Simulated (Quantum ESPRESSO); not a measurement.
**SiC (Moissanite 3C): band structure with PBE**

**Experimental background.**

From “Insight into the structural, elastic and electronic properties of a new orthorhombic 6O-SiC polytype”, 2020, pmc:7200658, for a bulk crystal of SiC: band gap 2.4 eV (indirect).

SiC (Moissanite 3C):

```
Si C
1.0
     0.00000    2.17900    2.17900
     2.17900    0.00000    2.17900
     2.17900    2.17900    0.00000
Si C
1 1
Cartesian
  0.0000 0.0000 0.0000
  3.2685 3.2685 3.2685
```

```
Program             : Quantum ESPRESSO 7.5
Task                : band structure
Functional          : PBE
Potentials or basis : PseudoDojo 0.4.1 SR PBE standard
Cutoff              : 1116 eV
Density cutoff      : 4463 eV
k mesh              : 10 × 10 × 10
Occupations         : fermi-dirac, width 0.05 eV
Spin                : no spin polarisation
Mixing beta         : 0.5
Most SCF iterations : 120
SCF threshold       : 4e-10 Ry
```

| Quantity | Value |
| --- | --- |
| Pressure | 3.2 GPa |
| Band gap on the k mesh | 1.36 eV, indirect (least direct gap 4.55 eV) |
| Band gap along the path | 1.36 eV, indirect (least direct gap 4.55 eV) |

Levels at the corners of the path, in eV from the valence-band top:
| point | band 2 | band 3 | band 4 | band 5 | band 6 | band 7 |
| --- | --- | --- | --- | --- | --- | --- |
| Γ | 0.00 | 0.00 | 0.00 | 6.22 | 7.31 | 7.31 |
| X | -7.80 | -3.19 | -3.19 | 1.36 | 4.33 | 14.00 |
| W | -7.03 | -4.99 | -4.69 | 5.21 | 9.44 | 9.45 |
| K | -7.28 | -5.54 | -2.60 | 3.11 | 7.78 | 11.84 |
| Γ | 0.00 | 0.00 | 0.00 | 6.22 | 7.31 | 7.31 |
| L | -8.54 | -1.05 | -1.05 | 5.43 | 7.24 | 7.24 |
| U | -7.28 | -5.54 | -2.60 | 3.11 | 7.78 | 11.84 |
| W | -7.03 | -4.99 | -4.69 | 5.21 | 9.44 | 9.45 |
| L | -8.54 | -1.05 | -1.05 | 5.43 | 7.24 | 7.24 |
| K | -7.28 | -5.54 | -2.60 | 3.11 | 7.78 | 11.84 |
| U | -7.28 | -5.54 | -2.60 | 3.11 | 7.78 | 11.84 |
| X | -7.80 | -3.19 | -3.19 | 1.36 | 4.33 | 14.00 |

Wall time 40 s on 1 thread of Intel(R) Xeon(R) Processor @ 2.70GHz (shared host), peak memory 0.09 GiB.

A measured gap of SiC is 2.4 eV (indirect; quoted in “Insight into the structural, elastic and electronic properties of a new orthorhombic 6O-SiC polytype”, 2020, pmc:7200658); the calculated 1.36 eV misses it by -1.04 eV. The value is that of PBE, without temperature or zero-point motion. Semilocal functionals fall short of measured gaps as a rule.
